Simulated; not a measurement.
## GeI2: what changed settings do

The reference input for the program (plane-wave DFT with PAW):

```yaml
crystal:
  lattice:
    - [4.1299978706, 0.0, 0.0]
    - [-2.0649989353, 3.5766830735, 0.0]
    - [0.0, 0.0, 6.79]
  atoms:
    - { symbol: Ge, position: [0.0, 0.0, 0.0] }
    - { symbol: I, position: [0.3333333333, 0.6666666667, 0.25] }
    - { symbol: I, position: [0.6666666667, 0.3333333333, 0.75] }
basis:
  ecutwfc: 420
kpoints:
  mp_grid: { grid: [6, 6, 2] }
hamiltonian:
  xc: pbe
scf:
  occupations: { method: gaussian, width: 0.1 }
output:
  forces: true
  stress: true
  eigenvalues: true
```

Command:

```bash
dft run input.yaml --threads 1 --pin off --max-ram 1331MiB --backend cpu --events-out ev --progress --plain --runs-dir out
```

The run converges in 6 SCF iterations on 14 irreducible k-points: pressure 4.09 GPa, largest force 0.469 eV/Å, gap on the sampled k-points 1.93 eV.

Settings here are deliberately varied, not converged. Each trial's input is given as a difference from the reference's; energies are extrapolated to zero smearing where there is one, and pressure is positive in compression.

**Question.** Trial 1 (volume scaled):

```diff
 crystal:
   lattice:
-    - [4.1299978706, 0.0, 0.0]
-    - [-2.0649989353, 3.5766830735, 0.0]
-    - [0.0, 0.0, 6.79]
+    - [4.3017249881, 0.0, 0.0]
+    - [-2.1508624941, 3.7254031198, 0.0]
+    - [0.0, 0.0, 7.0723311693]
-basis:
-  ecutwfc: 420
+basis: {}
```

How does this run end?

**Answer.** The run converges in 6 SCF iterations on 14 irreducible k-points: energy 47.8 meV per atom below the reference, pressure -0.13 GPa, largest force 0.154 eV/Å, gap on the sampled k-points 2.04 eV.

**Question.** Trial 2:

```diff
 basis:
-  ecutwfc: 420
+  ecutwfc: "32 Ry"
 scf:
-  occupations: { method: gaussian, width: 0.1 }
+  occupations: { method: cold }
```

What happens?

**Answer.** The run converges in 6 SCF iterations on 14 irreducible k-points: energy 0.22 meV per atom below the reference, pressure 4.09 GPa, largest force 0.469 eV/Å, gap on the sampled k-points 1.93 eV.

Timing: 3 timed runs behind this (PBE single point; inputs of 3 atoms) took 2.1 to 3.3 s of wall time each, on one thread (processor not recorded). The program was a development build.
